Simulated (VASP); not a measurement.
Write the native input for VASP 6.6.1 that does the following.

* Task: single point
* Functional: PBE
* Potentials or basis: VASP PAW PBE potentials, release 64 (Re, Se)
* Cutoff: 520 eV
* k mesh: 3 × 3 × 3
* Occupations: fermi-dirac, width 0.05 eV
* Spin: no spin polarisation
* Dipole correction: no
* Further INCAR settings: ALGO = Fast; EDIFF = 1e-06; NBANDS = 50

The structure of ReSe2 lies in POSCAR:

```
ReSe2
1.0
    6.6065000000      0.0000000000      0.0000000000
   -3.2505440691      5.8810702610      0.0000000000
   -1.7331874072     -1.2020717223      6.3879812794
Re Se
4 8
Direct
    0.2526000000      0.6973000000      0.5057000000
    0.7474000000      0.3027000000      0.4943000000
    0.6962000000      0.6980000000      0.5063000000
    0.3038000000      0.3020000000      0.4937000000
    0.0107000000      0.8779000000      0.2911000000
    0.9893000000      0.1221000000      0.7089000000
    0.0170000000      0.6380000000      0.7780000000
    0.9830000000      0.3620000000      0.2220000000
    0.5125000000      0.6400000000      0.7772000000
    0.4875000000      0.3600000000      0.2228000000
    0.5107000000      0.8779000000      0.2911000000
    0.4893000000      0.1221000000      0.7089000000
```

One way to write it, as run:

INCAR

```
PREC = Accurate
ENCUT = 520
EDIFF = 1E-6
ISMEAR = -1
SIGMA = 0.05
LREAL = F
LASPH = T
NELM = 80
ALGO = Fast
ISIF = 2
LWAVE = F
LCHARG = F
GGA = PE
NBANDS = 50
```

KPOINTS

```
Automatic mesh
0
Gamma
  3 3 3
```

Potentials or basis: VASP PAW PBE potentials, release 64 (Re, Se).

The run is started by

```bash
$ cat potpaw_PBE.64/Re/POTCAR potpaw_PBE.64/Se/POTCAR > POTCAR
$ mpirun -np 1 vasp_std > vasp.out
```

Results of the run:

```
Pressure               : 7.9 GPa
Largest force          : 3.097 eV/Å
Band gap on the k mesh : 0.79 eV, indirect (least direct gap 0.94 eV)
```

Caveat: spin-orbit coupling is left out, which moves the levels of the heavy elements; an odd mesh through Γ misses points on the zone boundary, where band edges often lie; forces of over 1 eV/Å show positions far from the minimum, so gaps and moduli don't describe the material at rest.

Run time: 9 min on 1 thread of Intel(R) Xeon(R) Platinum 8375C CPU @ 2.90GHz (Ice Lake), with other jobs on the host, peak memory 0.43 GiB.
